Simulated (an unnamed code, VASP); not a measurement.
**MnH2O2: VASP beside the unnamed code**

```xyz
5
Lattice="3.6542 0.0000 0.0000 -1.8271 3.1647 0.0000 0.0000 0.0000 4.5263" Properties=species:S:1:pos:R:3 pbc="T T T"
Mn    0.0000    2.1098    4.4233
O     1.8271    1.0549    0.9367
O     0.0000    0.0000    3.6020
H     1.8271    1.0549    1.9258
H     0.0000    0.0000    0.0771
```

Change from the starting cell: volume scaled by 1.04.

Alike in both runs: task single point; functional PBE; k mesh 9 × 9 × 6; occupations fermi-dirac, width 0.05 eV; collinear spin, ferromagnetic start.

|  | VASP | unnamed code |
| --- | --- | --- |
| version | VASP 6.6.1 | unnamed code |
| potentials or method | VASP PAW PBE potentials, release 64 (Mn_pv, O, H) | unnamed-code PAW |
| plane-wave cutoff (eV) | 520 | 420 |
| valence electrons in the cell | 27 | 29 |

VASP gave:

| Quantity | Value |
| --- | --- |
| gap on the k mesh at the Fermi level (eV) | 0.81 |
| least direct gap on the mesh (eV) | 0.88 |
| pressure (GPa) | -4.2 |
| largest component of the traceless stress (GPa) | 0.06 |
| rms of the force components (eV/Å) | 0.256 |
| net moment per atom (μB) | 1.00 |
| size of the moment on the site where the two differ most (μB) | 4.53 |

Task: Estimate the unnamed code's values.

Result: gap on the k mesh at the Fermi level (eV): 0.79; least direct gap on the mesh (eV): 0.86; pressure (GPa): -4.3; largest component of the traceless stress (GPa): 0.34; rms of the force components (eV/Å): 0.311; net moment per atom (μB): 1.00; size of the moment on the site where the two differ most (μB): 4.13.

Site moments also hang on the region over which each program counts them. Atom by atom the forces differ by 0.058 eV/Å (rms over components). The two sets of potentials don't hold the same shells in valence.

Caveats: a cell with one magnetic atom can't hold antiferromagnetic order, which such compounds often take; an odd mesh through Γ misses points on the zone boundary, where band edges often lie (VASP); odd divisions of the mesh miss points on the zone boundary, where band edges often lie, so the gap on the mesh can be too wide (unnamed code); the pressure holds a Pulay correction of +0.6 GPa for the finite cutoff (unnamed code).

How long it took:

|  | VASP | unnamed code |
| --- | --- | --- |
| wall time | not given | 21 s |
| run on | 1 core | 2 threads |
| processor | Intel Xeon 6975P-C (Granite Rapids) | Intel Xeon at 2.5 GHz (Skylake/Cascade Lake) |
| launch command | `mpirun -np 1 vasp_std > vasp.out` | `dft run input.yaml --threads 2 --pin off --max-ram 5120MiB --backend cpu --events-out ev --progress --plain --runs-dir out` |

Each run was timed once on a shared host, so it is rough. A run may also have computed things that aren't shown. The unnamed code was a development build.
